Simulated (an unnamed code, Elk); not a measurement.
# YRh: levels with and without spin–orbit coupling

```
Y Rh
1.0
     3.40700    0.00000    0.00000
     0.00000    3.40700    0.00000
     0.00000    0.00000    3.40700
Y Rh
1 1
Direct
  0.50000 0.50000 0.50000
  0.00000 0.00000 0.00000
```

Atom numbers follow the list: Y1, Rh2.

The cell is COD entry 2310893, as deposited and not checked against the literature; nothing was relaxed.

Levels of theory: DFT, PBE, all-electron APW+lo, Dirac cores, scalar-relativistic bands (Elk 11.2.3 with local patches); DFT, PBE, all-electron APW+lo, Dirac cores, scalar-relativistic bands with second-variational spin-orbit coupling (Elk 11.2.3 with local patches).

Sampling and basis: a Γ-centred 9×9×9 k mesh, Fermi–Dirac smearing of 0.0272 eV, R·Kmax = 8 on the mean sphere radius, lmax = 10, no spin polarisation; the unnamed code's LAPW agrees with Elk's plain run of this crystal in finding no gap (where the two part, Elk's levels and gaps are left out).

Levels between -8 and 5 eV, each run counted from its own valence-band top where it has a gap, else its Fermi level. Scalar levels are listed once for both spins; with the coupling every spinor state is counted. Levels near the edges of the range can cross them.

**Question.** At Γ (0.000, 0.000, 0.000) the scalar-relativistic levels are -5.89, -3.91 (×2), -1.68 (×3), 2.21 (×2). What are they with spin–orbit coupling?

**Answer.** -5.89 (×2), -3.92 (×4), -1.76 (×4), -1.54 (×2), 2.21 (×4).

**Question.** At M (0.500, 0.500, 0.000) the scalar-relativistic levels are -4.09, -3.78, -2.64 (×2), -0.68, 0.23, 1.78 (×2), 2.89. What are they with spin–orbit coupling?

**Answer.** -4.10 (×2), -3.79 (×2), -2.70 (×2), -2.59 (×2), -0.68 (×2), 0.23 (×2), 1.79 (×2), 1.79 (×2), 2.89 (×2).

**Question.** At X (0.000, 0.500, 0.000) the scalar-relativistic levels are -3.07, -2.90, -2.47, -1.82 (×2), -1.34, 0.39, 0.43, 2.34 (×2). What are they with spin–orbit coupling?

**Answer.** -3.08 (×2), -2.93 (×2), -2.47 (×2), -1.92 (×2), -1.76 (×2), -1.31 (×2), 0.39 (×2), 0.44 (×2), 2.29 (×2), 2.39 (×2).

Wall time with 2 atoms in the input: unnamed code, 20 s on one thread of Arm Neoverse V2. Some hosts were shared, and the unnamed code was a development build.
